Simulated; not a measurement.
# ZrAl3: compression at zero temperature, part 3 of 4

Aim: relax ZrAl3 at pressures from -2 to 40 GPa within the symmetry of the start, and follow volume, cell shape and gap.

DFT PBE, scalar-relativistic, plane waves, PAW. Earlier steps stand in the parts before.

## 10. Relaxing at 10 GPa

The input, input.yaml:

```yaml
crystal:
  lattice:
    - [-1.9266674745, 1.9266674745, 4.3787622456]
    - [1.9266674745, -1.9266674745, 4.3787622456]
    - [1.9266674745, 1.9266674745, -4.3787622456]
  atoms:
    - { symbol: Zr, position: [0.0, 0.0, 0.0] }
    - { symbol: Al, position: [0.5, 0.5, 0.0] }
    - { symbol: Al, position: [0.75, 0.25, 0.5] }
    - { symbol: Al, position: [0.25, 0.75, 0.5] }
basis:
  ecutwfc: 420
kpoints:
  mp_grid: { grid: [16, 16, 16] }
hamiltonian:
  xc: pbe
scf:
  occupations: { method: gaussian, width: 0.1 }
output:
  forces: true
  stress: true
  eigenvalues: true
  write_density: true
  write_potential: true
  elf: true
  volumetric_format: npy
relax:
  adjacent_minimum: "off"
  f_tol: 0.008
  max_steps: 50
  cell: { stress_tol: 0.08, p_target: 10.0 }
```

On the command line:

```console
$ dft run input.yaml --threads 1 --pin off --max-ram 2560MiB --backend cpu --events-out ev --progress --plain --runs-dir out
```

What it wrote:

```text
Warning: RAYON_NUM_THREADS=1 ignored (pool sized by the plan → 1); use --threads N
Engine: dft, x86_64-unknown-linux-gnu
Pseudopotentials: kind: paw
Pseudopotential: Zr, paw, valence charge 12, recommended cutoff 420 eV (normal), Zr.paw
Pseudopotential: Al, paw, valence charge 3, recommended cutoff 420 eV (normal), Al.paw
Functional definition: PBE
  parameter kappa = 0.804
  parameter beta = 0.06672455060314922
  exchange = pbe_x(kappa = kappa, mu = beta*pi^2/3)
  correlation = pbe_c(beta = beta)
Crystal: 4 atoms, lattice volume = 65.017 Å³
Basis set: ecut = 420 eV, 1299 PW (Γ), exchange–correlation on 72×72×72 points (8 copies of the dense FFT grid, shifted against one another)
Bands: 15, of which v1, the nominal top of the filled ones, is band 11 counted from 1 (10 counted from 0)
Symmetry: 16 space group operations
Space group: I4/mmm (ITA 139), of the structure as read, at distance tolerance 4.0e-5 Å
k-points: 349 of 4096
Non-local potential: Zr, projectors of the file, l = 0: 3, l = 1: 2, l = 2: 2, l = 3: 2
Non-local potential: Al, projectors of the file, l = 0: 2, l = 1: 2, l = 2: 1
PAW form: soft (Blöchl's): semilocal exchange-correlation on the pseudo side does not see the compensation charge
PAW one-centre angular grid: Zr, 590 points (default); XC on 64 Gauss nodes
PAW one-centre angular grid: Al, 110 points (default); XC on 64 Gauss nodes
Initial density: superposition of atomic densities (neutral atoms: chi_scale 0, normalization atom), corrected by the library's trained network
Initial wavefunctions: pseudopotential atomic-orbital guess
Functional: x = pbe(κ = 0.804, μ = 0.2195149727645171), c = pbe(β = 0.06672455060314922)
SCF iter   1: F=—  HF=-5798.028755 eV  |F-HF|=—  |Δ(HF+E_count)|=         —  Δρ=3.80e-3  dr2=1.50e-2  ethr=1.77e-3  ⟨swp⟩=5.6  Hψ=31107  notcnv=0
preconditioner: auto → Kerker (q_TF=auto, 2.260 Å⁻¹)  [metal: Δε(μ)=0.001 eV  Ē_g=6.140 eV  σ=0.100 eV  W_gap=0.01  n_scr=10 (ndim 8)  ℏωp=16.6 eV  f_vac=0.000  D(μ)=1.28/eV (n_scr^D=10)]
SCF iter   2: F=—  HF=-5798.025736 eV  |F-HF|=—  |Δ(HF+E_count)|=   3.02e-3  Δρ=1.95e-3  dr2=3.01e-3  ethr=7.14e-5  ⟨swp⟩=1.0  Hψ=8027  notcnv=0
SCF iter   3: F=—  HF=-5798.025133 eV  |F-HF|=—  |Δ(HF+E_count)|=   6.04e-4  Δρ=5.05e-4  dr2=1.73e-4  ethr=1.43e-5  ⟨swp⟩=2.3  Hψ=6843  notcnv=0
SCF iter   4: F=—  HF=-5798.025103 eV  |F-HF|=—  |Δ(HF+E_count)|=   2.94e-5  Δρ=5.14e-5  dr2=1.28e-6  ethr=8.25e-7  ⟨swp⟩=2.3  Hψ=8064  notcnv=0
SCF iter   5: F=—  HF=-5798.025105 eV  |F-HF|=—  |Δ(HF+E_count)|=   1.65e-6  Δρ=8.46e-6  dr2=3.18e-8  ethr=6.07e-9  ⟨swp⟩=2.4  Hψ=8688  notcnv=0
SCF iter   6: F=-5798.025105 eV  HF=-5798.025105 eV  |F-HF|=1.30e-9  |Δ(HF+E_count)|=  4.36e-10  Δρ=2.37e-6  dr2=3.69e-9  ethr=1.51e-10  ⟨swp⟩=5.4  Hψ=29036  notcnv=0
SCF 1 converged in 6 iterations: F = -5798.025105 eV  dr2 = 3.69e-9
relax step   1: F+E_penalty+E_count = -5798.02510507 eV  Δ(F+E_penalty+E_count) = +0.000e0 eV  max|allowed force component| = 7.806e-18 eV/Å  Δτ_max = 0.0000 Å  P = +10.235 GPa  Ω = 65.017 Å³  (6 SCF iters, dr2 threshold 1.00e-7 eV, accepted)
[... 10 lines left out ...]
relax step   2: F+E_penalty+E_count = -5798.03640353 eV  Δ(F+E_penalty+E_count) = -1.130e-2 eV  max|allowed force component| = 6.072e-18 eV/Å  Δτ_max = 0.0000 Å  P = +9.821 GPa  Ω = 65.197 Å³  energy of the carried Pulay correction = -6.663e-5 eV  (4 SCF iters, dr2 threshold 3.41e-7 eV, accepted)
[... 7 lines left out ...]
relax step   3: F+E_penalty+E_count = -5798.03146664 eV  Δ(F+E_penalty+E_count) = +4.937e-3 eV  max|allowed force component| = 6.072e-18 eV/Å  Δτ_max = 0.0000 Å  P = +10.004 GPa  Ω = 65.116 Å³  energy of the carried Pulay correction = -3.702e-5 eV  (3 SCF iters, dr2 threshold 1.72e-7 eV, accepted)
[... 7 lines left out ...]
relax step   4: F+E_penalty+E_count = -5798.03150512 eV  Δ(F+E_penalty+E_count) = -3.848e-5 eV  max|allowed force component| = 1.301e-17 eV/Å  Δτ_max = 0.0000 Å  P = +10.005 GPa  Ω = 65.116 Å³  stress off target by 9.50e-3 GPa  SCF on the basis re-selected at this cell (its energy is not comparable with the rows above)  (4 SCF iters)
basis re-selected at this cell: Δ(F+E_penalty+E_count) = -3.848e-5 eV, ΔP = +0.001 GPa vs the last step (what re-selecting the basis moved, of the pressure what is left beyond the Pulay correction that the steps carried, after the strain that the cell walked since its last selection, with what the two solves' SCF thresholds leave and, on support functions, any second-order correction that the steps lacked; it is no measure of the basis error at this ecutwfc). This SCF's stress stands 9.50e-3 GPa from its target on what of the cell is left free (relax.cell.stress_tol is 8.00e-2 GPa) and its largest allowed force component is 1.30e-17 eV/Å (relax.f_tol is 8.00e-3 eV/Å): within both
SCF converged after 4 iterations
Free energy (F): -5798.031505 eV
Harris-Foulkes:  -5798.031505 eV  (|F-HF|=5.46e-12)
Internal energy: -5798.025020 eV  (E = F + TS)
E sigma→0 (E₀):  -5798.028262 eV
Entropy (-TS):   -0.006485 eV (-1.621 meV/atom)
Fermi energy:    10.639447 eV
--- Per-component energies (eV) ---
  E_band       = -72.068611
  E_kinetic    = 409.389697
  E_local      = -839.404496  (includes V_loc(G=0)·N_el)
  E_nonlocal   = 112.581359
  E_hartree    = 310.192123
  E_xc         = -284.369108
  E_vxc        = -282.469507  (∫ρ·V_xc dr)
  E_paw        = -4357.296796  (= ΣΔE_a)
  E_vpaw       = -92.549922  (= ΣTr[D̂ρ^β])
  E_aug_tail   = 0.000018  (compensation charges beyond the density's cutoff)
  E_ewald      = -1149.117817
  E_smearing   = -0.006485  (= −TS)
  E_closure    = 0.000000  (closes the sum)
  Σ components = -5798.031505   (vs F -5798.031505, Δ=0.00e0)
--- Forces (eV/Å), atoms counted from 1 ---
  atom   1  Zr     0.00000000     0.00000000     0.00000000
  atom   2  Al    -0.00000000    -0.00000000    -0.00000000
  atom   3  Al     0.00000000    -0.00000000     0.00000000
  atom   4  Al     0.00000000    -0.00000000     0.00000000
  max |Σ_I F_I| component: 4.51e-17 eV/Å
--- Stress (GPa, compression-positive) ---
       10.003049       0.000000      -0.000000
        0.000000      10.003049       0.000000
        0.000000       0.000000      10.009498
  P = ⅓ Tr σ = 10.0052 GPa (100.052 kbar)
--- Band table (eV; the first three rows and the last of 349) ---
  k-point 0: bands = ["-37.2350", "-15.3906", "-15.3906", "-15.3566", "0.8600", "7.3241", "8.2946", "8.7959", "9.2550", "9.2550", "12.0046", "12.7050", "12.8565", "12.8565", "13.4267"]
  k-point 1: bands = ["-37.2346", "-15.3954", "-15.3944", "-15.3559", "0.9476", "7.4062", "8.1052", "8.7715", "8.9678", "9.4525", "11.3728", "12.9843", "13.1048", "13.2246", "13.3667"]
  k-point 2: bands = ["-37.2334", "-15.4087", "-15.4053", "-15.3539", "1.2069", "7.6401", "7.7802", "8.3544", "8.7157", "9.7632", "10.3595", "13.2948", "13.3250", "13.5978", "14.0351"]
  k-point 348: bands = ["-37.2347", "-15.3920", "-15.3920", "-15.3745", "2.5920", "3.2872", "8.1895", "10.0922", "10.0922", "10.4320", "11.6654", "11.6654", "12.2115", "14.4694", "16.1223"]
--- Relaxed structure (3 steps of the walk, 3 accepted, 1 SCFs on fresh bases) ---
  F+E_penalty+E_count = -5798.03150512 eV   max|allowed force component| = 1.301e-17 eV/Å   (the final SCF, on the basis selected at the relaxed cell)
  cell:  # Å, volume = 65.1164 Å³
    - [-1.9288931399328075, 1.9288931399328075, 4.375360584443134]
    - [1.9288931399328075, -1.9288931399328075, 4.375360584443134]
    - [1.9288931399328075, 1.9288931399328075, -4.375360584443134]
  atoms:
    - { symbol: Zr, position: [1.427580899147847e-35, 1.9107942912734698e-35, 2.5136858277241987e-35] }
    - { symbol: Al, position: [0.49999999999999994, 0.49999999999999994, 2.1670378387634953e-35] }
    - { symbol: Al, position: [0.7499999999999999, 0.25, 0.5] }
    - { symbol: Al, position: [0.25, 0.7499999999999999, 0.5] }
```

Wall time 45 s (1 thread of Intel Xeon 6975P-C (Granite Rapids), shared host); peak memory 0.67 GiB.

Step by step:

```
step  E - E(step 1) (eV/cell)  largest force component (eV/Å)  pressure (GPa)  volume (Å³)
   1                   0.0000                          0.0000           10.24        65.02
   2                  -0.0113                          0.0000            9.82        65.20
   3                  -0.0064                          0.0000           10.00        65.12
   4                  -0.0064                          0.0000           10.01        65.12
```

Step 1 is the start. Step 4 repeats the geometry before it on a plane-wave basis chosen anew for that cell, so its energy need not be comparable with the rows above.

Lengths and angles in the start's conventional setting:

«Before» is this run's own start.

|  | before | after | change |
| --- | --- | --- | --- |
| a (Å) | 3.853 | 3.858 | +0.1 % |
| b (Å) | 3.853 | 3.858 | +0.1 % |
| c (Å) | 8.758 | 8.751 | -0.1 % |
| volume (Å³/atom) | 16.25 | 16.28 | +0.2 % |
| shortest distance (Å) | 2.725 | 2.728 | +0.1 % |
| space group (0.01 Å) | I4/mmm | I4/mmm | same |

The run keeps the 16 symmetry operations of the start, so it could not have lowered the symmetry.

The maps below are laid out on this run's own conventional cell (a, b, c = 3.858, 3.858, 8.751 Å).

Density in a lattice plane of the grid's cell (edges 3.86 and 8.75 Å, at 0.000 of the third edge), which holds Zr and Al.

Values in e/Å³, 12 rows by 6 columns:
```
2.09 0.73 0.20 0.20 0.20 0.73
0.19 0.20 0.23 0.19 0.23 0.20
0.14 0.18 0.14 0.06 0.14 0.18
0.12 0.16 0.22 0.19 0.22 0.16
0.14 0.21 0.21 0.20 0.21 0.21
0.07 0.17 0.22 0.16 0.22 0.17
0.14 0.21 0.21 0.20 0.21 0.21
0.12 0.16 0.22 0.19 0.22 0.16
0.14 0.18 0.14 0.06 0.14 0.18
0.19 0.20 0.23 0.19 0.23 0.20
2.09 0.73 0.20 0.20 0.20 0.73
2.69 2.72 0.22 0.16 0.22 2.72
```
Columns run along the first of these edges and rows up along the second, over one cell in 6 and 12 even steps from the bottom left corner. Atoms in the plane (fractional): Zr at (0.00, 0.00), Al at (0.00, 0.50), Al at (0.50, 0.75), Al at (0.50, 0.25).

ELF in the same plane.

Ten even steps from '0' (0.00) to '9' (0.79):
```
8961464169
7523686325
2247777742
5677101776
4564020465
2355101553
2357777753
2478888874
0188767881
2068656860
0188767881
2478888874
2357777753
2355101553
4564020465
5677101776
2247777742
7523686325
8961464169
0781252187
```
Columns run along the first of these edges and rows up along the second, over one cell in 10 and 20 even steps from the bottom left corner. Atoms in the plane (fractional): Zr at (0.00, 0.00), Al at (0.00, 0.50), Al at (0.50, 0.75), Al at (0.50, 0.25).

Both are smooth fields of the valence electrons: close to the nuclei they are not physical.

The highest ELF values outside the cores: 0.72 on the Al–Al line, 1.0 Å from Al.

## 11. Variant: xc_grid 1, occupations.method fermi_dirac

Changes to input.yaml since step 10:

```diff
@@ -12,2 +12,3 @@
   ecutwfc: 420
+  xc_grid: 1
 kpoints:
@@ -17,11 +18,7 @@
 scf:
-  occupations: { method: gaussian, width: 0.1 }
+  occupations: { method: fermi_dirac, width: 0.1 }
 output:
   forces: true
+  eigenvalues: true
   stress: true
-  eigenvalues: true
-  write_density: true
-  write_potential: true
-  elf: true
-  volumetric_format: npy
 relax:
```

On the command line:

```console
$ dft run input.yaml --threads 1 --pin off --max-ram 2560MiB --backend cpu --events-out ev --progress --plain --runs-dir out
```

What it wrote:

```text
Warning: RAYON_NUM_THREADS=1 ignored (pool sized by the plan → 1); use --threads N
[... 9 set-up lines as earlier in the session ...]
Crystal: 4 atoms, lattice volume = 65.017 Å³
Basis set: ecut = 420 eV, 1299 PW (Γ)
Bands: 15, of which v1, the nominal top of the filled ones, is band 11 counted from 1 (10 counted from 0)
[... 2 set-up lines as earlier in the session ...]
k-points: 349 of 4096
[... 8 set-up lines as earlier in the session ...]
SCF iter   1: F=—  HF=-5798.046903 eV  |F-HF|=—  |Δ(HF+E_count)|=         —  Δρ=3.68e-3  dr2=1.42e-2  ethr=1.77e-3  ⟨swp⟩=5.6  Hψ=31107  notcnv=0
preconditioner: auto → Kerker (q_TF=auto, 2.260 Å⁻¹)  [metal: Δε(μ)=0.015 eV  Ē_g=6.140 eV  σ=0.100 eV  W_gap=0.04  n_scr=10 (ndim 8)  ℏωp=16.6 eV  f_vac=0.000  D(μ)=1.30/eV (n_scr^D=10)]
SCF iter   2: F=—  HF=-5798.044054 eV  |F-HF|=—  |Δ(HF+E_count)|=   2.85e-3  Δρ=1.89e-3  dr2=2.85e-3  ethr=6.75e-5  ⟨swp⟩=1.0  Hψ=8027  notcnv=0
SCF iter   3: F=—  HF=-5798.043481 eV  |F-HF|=—  |Δ(HF+E_count)|=   5.73e-4  Δρ=4.89e-4  dr2=1.65e-4  ethr=1.36e-5  ⟨swp⟩=2.3  Hψ=7040  notcnv=0
SCF iter   4: F=—  HF=-5798.043452 eV  |F-HF|=—  |Δ(HF+E_count)|=   2.90e-5  Δρ=5.00e-5  dr2=1.20e-6  ethr=7.87e-7  ⟨swp⟩=2.3  Hψ=8227  notcnv=0
SCF iter   5: F=—  HF=-5798.043451 eV  |F-HF|=—  |Δ(HF+E_count)|=   3.74e-7  Δρ=8.27e-6  dr2=3.18e-8  ethr=5.72e-9  ⟨swp⟩=2.4  Hψ=8980  notcnv=0
SCF iter   6: F=-5798.043451 eV  HF=-5798.043451 eV  |F-HF|=1.33e-9  |Δ(HF+E_count)|=  5.07e-10  Δρ=2.29e-6  dr2=3.54e-9  ethr=1.52e-10  ⟨swp⟩=2.0  Hψ=16190  notcnv=0
SCF 1 converged in 6 iterations: F = -5798.043451 eV  dr2 = 3.54e-9
relax step   1: F+E_penalty+E_count = -5798.04345148 eV  Δ(F+E_penalty+E_count) = +0.000e0 eV  max|allowed force component| = 7.806e-18 eV/Å  Δτ_max = 0.0000 Å  P = +10.266 GPa  Ω = 65.017 Å³  (6 SCF iters, dr2 threshold 1.00e-7 eV, accepted)
[... 10 lines left out ...]
relax step   2: F+E_penalty+E_count = -5798.05507982 eV  Δ(F+E_penalty+E_count) = -1.163e-2 eV  max|allowed force component| = 3.469e-18 eV/Å  Δτ_max = 0.0000 Å  P = +9.833 GPa  Ω = 65.201 Å³  energy of the carried Pulay correction = -6.967e-5 eV  (4 SCF iters, dr2 threshold 4.00e-7 eV, accepted)
[... 16 lines left out ...]
relax step   4: F+E_penalty+E_count = -5798.05090348 eV  Δ(F+E_penalty+E_count) = -4.424e-5 eV  max|allowed force component| = 6.072e-18 eV/Å  Δτ_max = 0.0000 Å  P = +9.999 GPa  Ω = 65.131 Å³  stress off target by 1.96e-3 GPa  SCF on the basis re-selected at this cell (its energy is not comparable with the rows above)  (3 SCF iters)
[... 1 line left out ...]
SCF converged after 3 iterations
Free energy (F): -5798.050903 eV
Harris-Foulkes:  -5798.050903 eV  (|F-HF|=3.64e-11)
Internal energy: -5798.006462 eV  (E = F + TS)
E sigma→0 (E₀):  -5798.028683 eV
Entropy (-TS):   -0.044442 eV (-11.110 meV/atom)
Fermi energy:    10.648286 eV
--- Per-component energies (eV) ---
  E_band       = -72.072615
  E_kinetic    = 409.400155
  E_local      = -839.439975  (includes V_loc(G=0)·N_el)
  E_nonlocal   = 112.583069
  E_hartree    = 310.196947
  E_xc         = -284.361379
  E_vxc        = -282.459539  (∫ρ·V_xc dr)
  E_paw        = -4357.296317  (= ΣΔE_a)
  E_vpaw       = -92.550286  (= ΣTr[D̂ρ^β])
  E_aug_tail   = 0.000018  (compensation charges beyond the density's cutoff)
  E_ewald      = -1149.088978
  E_smearing   = -0.044442  (= −TS)
  E_closure    = 0.000000  (closes the sum)
  Σ components = -5798.050903   (vs F -5798.050903, Δ=0.00e0)
--- Forces (eV/Å), atoms counted from 1 ---
  atom   1  Zr     0.00000000     0.00000000     0.00000000
  atom   2  Al    -0.00000000     0.00000000     0.00000000
  atom   3  Al     0.00000000     0.00000000     0.00000000
  atom   4  Al     0.00000000     0.00000000     0.00000000
  max |Σ_I F_I| component: 1.73e-17 eV/Å
--- Stress (GPa, compression-positive) ---
        9.998731      -0.000000      -0.000000
       -0.000000       9.998731      -0.000000
        0.000000       0.000000       9.998044
  P = ⅓ Tr σ = 9.9985 GPa (99.985 kbar)
--- Band table (eV; the first three rows and the last of 349) ---
  k-point 0: bands = ["-37.2346", "-15.3904", "-15.3904", "-15.3566", "0.8583", "7.3294", "8.2981", "8.7933", "9.2490", "9.2490", "12.0015", "12.6955", "12.8481", "12.8481", "13.4247"]
  k-point 1: bands = ["-37.2342", "-15.3952", "-15.3942", "-15.3558", "0.9459", "7.4114", "8.1069", "8.7687", "8.9620", "9.4489", "11.3685", "12.9760", "13.0952", "13.2175", "13.3642"]
  k-point 2: bands = ["-37.2330", "-15.4085", "-15.4051", "-15.3538", "1.2050", "7.6448", "7.7802", "8.3489", "8.7126", "9.7628", "10.3549", "13.2909", "13.3171", "13.5913", "14.0252"]
  k-point 348: bands = ["-37.2343", "-15.3919", "-15.3919", "-15.3745", "2.5936", "3.2861", "8.1843", "10.0844", "10.0844", "10.4323", "11.6630", "11.6630", "12.2096", "14.4719", "16.1184"]
--- Relaxed structure (3 steps of the walk, 3 accepted, 1 SCFs on fresh bases) ---
  F+E_penalty+E_count = -5798.05090348 eV   max|allowed force component| = 6.072e-18 eV/Å   (the final SCF, on the basis selected at the relaxed cell)
  cell:  # Å, volume = 65.1307 Å³
    - [-1.9296770224840196, 1.9296770224840196, 4.3727713538466375]
    - [1.9296770224840196, -1.9296770224840196, 4.3727713538466375]
    - [1.9296770224840196, 1.9296770224840196, -4.3727713538466375]
  atoms:
    - { symbol: Zr, position: [7.791501510923622e-36, -5.460259697369969e-36, -1.413033101215836e-35] }
    - { symbol: Al, position: [0.49999999999999994, 0.49999999999999994, -2.5654009611915357e-35] }
    - { symbol: Al, position: [0.7499999999999999, 0.25, 0.5] }
    - { symbol: Al, position: [0.25, 0.7499999999999999, 0.5] }
```

Run time: 45 s. Hardware: 1 thread of Intel Xeon 6975P-C (Granite Rapids), shared host; peak memory 0.64 GiB.

| run | ending | energy change | pressure (GPa) | gap (eV) | force (eV/Å) | cycles | time |
| --- | --- | --- | --- | --- | --- | --- | --- |
| step 10 | converged | 0 | 10.0 | 0.00 | 0.00 | - | 45 s |
| variant | converged | -0.1 meV/atom (σ→0) | 10.0 | 0.00 | 0.00 | 17 | 45 s |

Changing the numerical grids and smearing hardly moves the energy: -0.1 meV/atom.

[end of part 3 of 4]
